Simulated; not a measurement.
# TiAl3: the effect of functional

The system is TiAl3.

```xyz
4
Lattice="-1.9111 1.9111 4.2807 1.9111 -1.9111 4.2807 1.9111 1.9111 -4.2807" Properties=species:S:1:pos:R:3 pbc="T T T"
Ti    0.0000    0.0000    0.0000
Al    1.9111    0.0000    2.1403
Al    0.0000    1.9111    2.1403
Al    0.0000    0.0000    4.2807
```

The cell comes from a database or a generator and needn't be the stable form of this composition.

Alike in all runs:

- Program: an electronic-structure code
- Task: band structure
- Potentials or basis: all-electron LAPW, scalar-relativistic
- Cutoff: 196 eV (chosen from the basis error)
- Basis error allowed: 0.002 eV/atom
- k mesh: 10 × 10 × 10
- Occupations: fermi-dirac, width 0.05 eV
- Spin: no spin polarisation

| functional | pressure (GPa) |
| --- | --- |
| PBEsol | -0.5 |
| LDA | -3.5 |
| r2SCAN | 0.2 |
| PBE | ? |

Task: What does the run with functional PBE give?

Result: Pressure 2.1 GPa.

Wall-clock times with 4 atoms in the input: PBE band structure, 18 s; LDA band structure, 18 s; PBEsol band structure, 18 s; r2SCAN band structure, 20 s. They ran on 2 threads of Arm Neoverse V2. This isn't a like-for-like benchmark. The hosts were shared, and the program was a development build.
